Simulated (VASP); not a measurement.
# ZrSi (Cmcm) in VASP: single point with PBE

Aim: the single point of ZrSi with PBE.

Everything below comes from runs of VASP 6.6.1. Logs are shortened: lines on timing, memory, paths and dates and some standing lists are left out, and cuts for length are marked.

### Step 1. The crystal as given

Symmetry: Cmcm, No. 63, orthorhombic system. Conventional cell: a = 3.764 Å, b = 9.917 Å, c = 3.748 Å, α = 90.00°, β = 90.00°, γ = 90.00°. Zr (site symmetry m2m) has 7 Si at 2.74 to 2.91 Å as nearest neighbours. Si (site symmetry m2m) is surrounded by 2 Si at 2.43 Å and 5 Zr at 2.74 to 2.75 Å.

### Step 2. Single point, PBE

Input file INCAR:

```
PREC = Accurate
ENCUT = 520
EDIFF = 1E-6
ISMEAR = -1
SIGMA = 0.08
LREAL = F
LASPH = T
NELM = 100
ALGO = Fast
ISIF = 2
LWAVE = F
LCHARG = F
GGA = PE
NBANDS = 24
```

Input file KPOINTS:

```
regular mesh
0
Gamma
  9 9 9
```

Input file POSCAR:

```
ZrSi
1.0
    1.8820000000     -4.9585000000      0.0000000000
    1.8820000000      4.9585000000      0.0000000000
    0.0000000000      0.0000000000      3.7480000000
Zr Si
2 2
Direct
    0.3544000000      0.6456000000      0.7500000000
    0.6456000000      0.3544000000      0.2500000000
    0.0776000000      0.9224000000      0.7500000000
    0.9224000000      0.0776000000      0.2500000000
```

Potentials or basis: VASP PAW PBE potentials, release 64 (Zr_sv, Si).

The run is started by

```
$ cat potpaw_PBE.64/Zr_sv/POTCAR potpaw_PBE.64/Si/POTCAR > POTCAR
$ mpirun -np 1 vasp_std > vasp.out
```

OUTCAR:

```text
PREC = Accurate
   ENCUT = 520
   EDIFF = 1E-6
   ISMEAR = -1
   LREAL = F
   LASPH = T
   NELM = 100
   ISIF = 2
   GGA = PE

 ion  position               nearest neighbor table
   1  0.354  0.646  0.750-   4 2.74   4 2.74   4 2.74   4 2.74   3 2.75   3 2.91   3 2.91   2 3.37
                             2 3.37   2 3.37   2 3.37   2 3.44   2 3.44
   2  0.646  0.354  0.250-   3 2.74   3 2.74   3 2.74   3 2.74   4 2.75   4 2.91   4 2.91   1 3.37
                             1 3.37   1 3.37   1 3.37   1 3.44   1 3.44
   3  0.078  0.922  0.750-   4 2.43   4 2.43   2 2.74   2 2.74   2 2.74   2 2.74   1 2.75   1 2.91
                             1 2.91
   4  0.922  0.078  0.250-   3 2.43   3 2.43   1 2.74   1 2.74   1 2.74   1 2.74   2 2.75   2 2.91
                             2 2.91

  LATTYP: Found a base centered orthorhombic cell.
 ALAT       =     3.7640000000
 B/A-ratio  =     2.6346971307
 C/A-ratio  =     0.9957492030

  Lattice vectors:

 A1 = (   1.8820000000,  -4.9585000000,   0.0000000000)
 A2 = (   1.8820000000,   4.9585000000,   0.0000000000)
 A3 = (   0.0000000000,   0.0000000000,   3.7480000000)

Analysis of symmetry for initial positions (statically):
=====================================================================
 Subroutine PRICEL returns:
 Original cell was already a primitive cell.

 Routine SETGRP: Setting up the symmetry group for a
 base centered orthorhombic supercell.

 Subroutine GETGRP returns: Found  8 space group operations
 (whereof  4 operations were pure point group operations)
 out of a pool of  8 trial point group operations.

The static configuration has the point symmetry C_2h.
 The point group associated with its full space group is D_2h.

Analysis of symmetry for dynamics (positions and initial velocities):
=====================================================================
 Subroutine PRICEL returns:
 Original cell was already a primitive cell.

 Routine SETGRP: Setting up the symmetry group for a
 base centered orthorhombic supercell.

 Subroutine GETGRP returns: Found  8 space group operations
 (whereof  4 operations were pure point group operations)
 out of a pool of  8 trial point group operations.

The dynamic configuration has the point symmetry C_2h.
 The point group associated with its full space group is D_2h.

 Subroutine INISYM returns: Found  8 space group operations
 (whereof  4 operations are pure point group operations),
 and found     1 'primitive' translations

----------------------------------------------------------------------------------------

                                     Primitive cell

  volume of cell :      69.9519

  direct lattice vectors                    reciprocal lattice vectors
     1.882000000 -4.958500000  0.000000000     0.265674814 -0.100836947  0.000000000
     1.882000000  4.958500000  0.000000000     0.265674814  0.100836947  0.000000000
     0.000000000  0.000000000  3.748000000     0.000000000  0.000000000  0.266808965

  length of vectors
     5.303644620  5.303644620  3.748000000     0.284167550  0.284167550  0.266808965

  position of ions in fractional coordinates (direct lattice)
     0.354400000  0.645600000  0.750000000
     0.645600000  0.354400000  0.250000000
     0.077600000  0.922400000  0.750000000
     0.922400000  0.077600000  0.250000000

  ion indices of the primitive-cell ions
   primitive index   ion index
                 1           1
                 2           2
                 3           3
                 4           4

----------------------------------------------------------------------------------------

 KPOINTS: regular mesh

Automatic generation of k-mesh.
 Grid dimensions read from file:
 generate k-points for:    9    9    9

 Generating k-lattice:

  Cartesian coordinates                     Fractional coordinates (reciprocal lattice)
     0.029519424 -0.011204105  0.000000000     0.111111111  0.000000000  0.000000000
     0.029519424  0.011204105  0.000000000     0.000000000  0.111111111  0.000000000
     0.000000000  0.000000000  0.029645441     0.000000000  0.000000000  0.111111111

  Length of vectors
     0.031574172  0.031574172  0.029645441

  Shift w.r.t. Gamma in fractional coordinates (k-lattice)
     0.000000000  0.000000000  0.000000000

 Subroutine IBZKPT returns following result:
 ===========================================

 Found    125 irreducible k-points:

 Following reciprocal coordinates:
            Coordinates               Weight
  0.000000  0.000000  0.000000      1.000000
  0.111111 -0.000000  0.000000      4.000000
  0.222222 -0.000000  0.000000      4.000000
  0.333333  0.000000  0.000000      4.000000
  0.444444 -0.000000  0.000000      4.000000
  0.111111  0.111111  0.000000      2.000000
[... 16 lines left out ...]
 -0.333333  0.333333  0.000000      2.000000
  0.444444  0.444444  0.000000      2.000000
 [... further k-points ...]
   k-points           NKPTS =    125   k-points in BZ     NKDIM =    125   number of bands    NBANDS=     24
   number of dos      NEDOS =    301   number of ions     NIONS =      4
   total plane-waves  NPLWV =  44800
   dimension x,y,z NGX =    40 NGY =   40 NGZ =   28
   dimension x,y,z NGXF=    80 NGYF=   80 NGZF=   56
   ions per type =               2   2
   NGX,Y,Z   is equivalent  to a cutoff of  12.54, 12.54, 12.42 a.u.
   NGXF,Y,Z  is equivalent  to a cutoff of  25.08, 25.08, 24.84 a.u.
 SYSTEM =  unknown system
   PREC   = accura    normal or accurate (medium, high low for compatibility)
   ISTART =      0    job   : 0-new  1-cont  2-samecut
   ICHARG =      2    charge: 1-file 2-atom 10-const
   ISPIN  =      1    spin polarized calculation?
   LNONCOLLINEAR =      F non collinear calculations
   LSORBIT =      F    spin-orbit coupling
   LASPH  =      T    aspherical Exc in radial PAW
   ENCUT  =  520.0 eV  38.22 Ry    6.18 a.u.   9.86  9.86  6.97*2*pi/ulx,y,z
   NELM   =    100;   NELMIN=  2; NELMDL= -5     # of ELM steps
   EDIFF  = 0.1E-05   stopping-criterion for ELM
   LREAL  =      F    real-space projection
   EDIFFG = 0.1E-04   stopping-criterion for IOM
   NSW    =      0    number of steps for IOM
   IBRION =     -1    ionic relax: 0-MD 1-quasi-New 2-CG
   NFREE  =      0    steps in history (QN), initial steepest desc. (CG)
   ISIF   =      2    stress and relaxation
   ISYM   =      2    0-nonsym 1-usesym 2-fastsym
   POTIM  = 0.5000    time-step for ionic-motion
   TEBEG  =    0.0;   TEEND  =   0.0 temperature during run
   PSTRESS=    0.0 pullay stress
   NELECT =      32.0000    total number of electrons
   NUPDOWN=      -1.0000    fix difference up-down
   EMIN   =  10.00;   EMAX   =-10.00  energy-range for DOS
   EFERMI =   0.00;   METHOD = LEGACY
   ISMEAR =    -1;   SIGMA  =   0.08  broadening in eV -4-tet -1-fermi 0-gaus
   EFERMI_NEDOS =   21; number of points for ismear=-14 and -15
   IALGO  =     68    algorithm
   IMIX   =      4    mixing-type and parameters
     AMIX     =   0.40;   BMIX     =  1.00
     AMIX_MAG =   1.60;   BMIX_MAG =  1.00
  volume/ion in A,a.u.               =      17.49       118.01
  Fermi-wavevector in a.u.,A,eV,Ry     =   1.261416  2.383731 21.649185  1.591170
  Thomas-Fermi vector in A             =   2.394876
   LORBIT       =      0    0 simple, 1 ext, 2 COOP (PROOUT), +10 PAW based schemes
   GGA     = PE    functional components
   LHFCALC =     F    Hartree Fock is set to
   AEXX    =    0.0000 exact exchange contribution
   IVDW    =     0    specifies the selected vdW correction
   LEPSILON=     F    determine dielectric tensor
   LRPA    =     F    only Hartree local field effects (RPA)
 non-spin polarized calculation
 RMM-DIIS sequential band-by-band and
  energy-cutoff  :      520.00
  volume of cell :       69.95
 maximum number of plane-waves:      1899
   NGX = 19   NGY = 19   NGZ = 13

 number of electron      32.0000000 magnetization

 Free energy of the ion-electron system (eV)
  ---------------------------------------------------
  ext. energy  EPLUGINS =         0.00000000
  ---------------------------------------------------
  free energy    TOTEN  =       -31.67296292 eV

  energy without entropy =      -31.64929677  energy(sigma->0) =      -31.66112984

 E-fermi :  10.1933     XC(G=0): -11.4318

 val. band max:       10.1885370142   @ k =   0.4444   0.3333   0.4444
 cond. band min:      10.2014416478   @ k =  -0.4444   0.3333   0.1111
 fundamental gap:      0.0129046335
 Fermi energy:        10.1933186572

 k-point     1 :       0.0000    0.0000    0.0000
  band No.  band energies     occupation
      1     -38.5288      2.00000
      2     -38.4544      2.00000
      3     -16.7956      2.00000
      4     -16.6371      2.00000
      5     -16.6182      2.00000
      6     -16.4974      2.00000
[... 16 lines left out ...]
     23      13.7143      0.00000
     24      14.9616      0.00000

 k-point     2 :       0.1111   -0.0000    0.0000
  band No.  band energies     occupation
      1     -38.5259      2.00000
      2     -38.4556      2.00000
      3     -16.7906      2.00000
      4     -16.6404      2.00000
      5     -16.6292      2.00000
      6     -16.5138      2.00000
[... 16 lines left out ...]
     23      14.0027      0.00000
     24      14.9979      0.00000

 k-point     3 :       0.2222   -0.0000    0.0000
  band No.  band energies     occupation
      1     -38.5179      2.00000
      2     -38.4594      2.00000
      3     -16.7840      2.00000
      4     -16.6928      2.00000
      5     -16.6075      2.00000
      6     -16.5455      2.00000
[... 16 lines left out ...]
     23      14.2899      0.00000
     24      15.4143      0.00000

 k-point     4 :       0.3333    0.0000    0.0000
  band No.  band energies     occupation
      1     -38.5070      2.00000
      2     -38.4656      2.00000
      3     -16.7919      2.00000
      4     -16.7502      2.00000
      5     -16.5771      2.00000
      6     -16.5571      2.00000
[... 16 lines left out ...]
     23      14.6985      0.00000
     24      14.8928      0.00000

 k-point     5 :       0.4444   -0.0000    0.0000
  band No.  band energies     occupation
      1     -38.4969      2.00000
      2     -38.4725      2.00000
      3     -16.8064      2.00000
      4     -16.7878      2.00000
      5     -16.5488      2.00000
      6     -16.5467      2.00000
[... 16 lines left out ...]
     23      14.0727      0.00000
     24      15.1010      0.00000

 k-point     6 :       0.1111    0.1111    0.0000
  band No.  band energies     occupation
      1     -38.5196      2.00000
      2     -38.4577      2.00000
      3     -16.7922      2.00000
      4     -16.6842      2.00000
      5     -16.6125      2.00000
      6     -16.5546      2.00000
[... 16 lines left out ...]
     23      14.5818      0.00000
     24      15.2934      0.00000
[... 379 lines left out ...]
 k-point    21 :       0.4444    0.3333    0.0000
  band No.  band energies     occupation
      1     -38.4995      2.00000
      2     -38.4778      2.00000
      3     -16.7669      2.00000
      4     -16.6476      2.00000
      5     -16.5512      2.00000
      6     -16.5498      2.00000
[... 16 lines left out ...]
     23      13.6670      0.00000
     24      15.2701      0.00000

 k-point    22 :      -0.4444    0.3333    0.0000
  band No.  band energies     occupation
      1     -38.5087      2.00000
      2     -38.4728      2.00000
      3     -16.7069      2.00000
      4     -16.6486      2.00000
      5     -16.5769      2.00000
      6     -16.5313      2.00000
[... 16 lines left out ...]
     23      13.9812      0.00000
     24      14.6522      0.00000

 k-point    23 :      -0.3333    0.3333    0.0000
  band No.  band energies     occupation
      1     -38.5146      2.00000
      2     -38.4686      2.00000
      3     -16.7032      2.00000
      4     -16.6480      2.00000
      5     -16.5940      2.00000
      6     -16.5018      2.00000
[... 16 lines left out ...]
     23      13.9009      0.00000
     24      14.7223      0.00000

 k-point    24 :       0.4444    0.4444    0.0000
  band No.  band energies     occupation
      1     -38.5048      2.00000
      2     -38.4767      2.00000
      3     -16.7024      2.00000
      4     -16.6062      2.00000
      5     -16.5826      2.00000
      6     -16.5647      2.00000
[... 16 lines left out ...]
     23      14.0096      0.00000
     24      14.5708      0.00000

 [... further k-points ...]

------------------------ aborting loop because EDIFF is reached ----------------------------------------

  FORCE on cell =-STRESS in cart. coord.  units (eV):
  Direction    XX          YY          ZZ          XY          YZ          ZX
  --------------------------------------------------------------------------------------
  -------------------------------------------------------------------------------------
  Total        0.6440397      0.9197077      0.8927608      0.0000000      0.0000000      0.0000000
  in kB       14.7510771     21.0649722     20.4477810      0.0000000      0.0000000      0.0000000
  external PRESSURE =      18.7546101 kB  Pullay stress =       0.0000000 kB

 VOLUME and BASIS-vectors are now :
 -----------------------------------------------------------------------------
  energy-cutoff  :      520.00
  volume of cell :       69.95
      direct lattice vectors                 reciprocal lattice vectors
     1.882000000 -4.958500000  0.000000000     0.265674814 -0.100836947  0.000000000
     1.882000000  4.958500000  0.000000000     0.265674814  0.100836947  0.000000000
     0.000000000  0.000000000  3.748000000     0.000000000  0.000000000  0.266808965

 POSITION                                       TOTAL-FORCE (eV/Angst)
 -----------------------------------------------------------------------------------
      1.88200      1.44392      2.81100         0.000000     -0.016794     -0.000000
      1.88200     -1.44392      0.93700         0.000000      0.016794      0.000000
      1.88200      4.18894      2.81100         0.000000     -0.133281      0.000000
      1.88200     -4.18894      0.93700         0.000000      0.133281      0.000000
 -----------------------------------------------------------------------------------
    total drift:                               -0.000000     -0.000000      0.000000

  FREE ENERGIE OF THE ION-ELECTRON SYSTEM (eV)
  ---------------------------------------------------
  free  energy   TOTEN  =       -31.6729629163 eV

  energy  without entropy=      -31.6492967729  energy(sigma->0) =      -31.66112984
```

Wall time 5.2 min (1 thread of Intel Xeon Platinum 8259CL at 2.50GHz (Skylake/Cascade Lake), shared host); peak memory 0.33 GiB.

Results:

```
Free energy            : -31.6730 eV
Pressure               : 1.9 GPa
Largest force          : 0.133 eV/Å
Band gap on the k mesh : none (metal or under the smearing width)
```

Forces on the atoms (eV/Å):
```
Zr   0.000 -0.017  0.000
Zr   0.000  0.017  0.000
Si   0.000 -0.133  0.000
Si   0.000  0.133  0.000
```
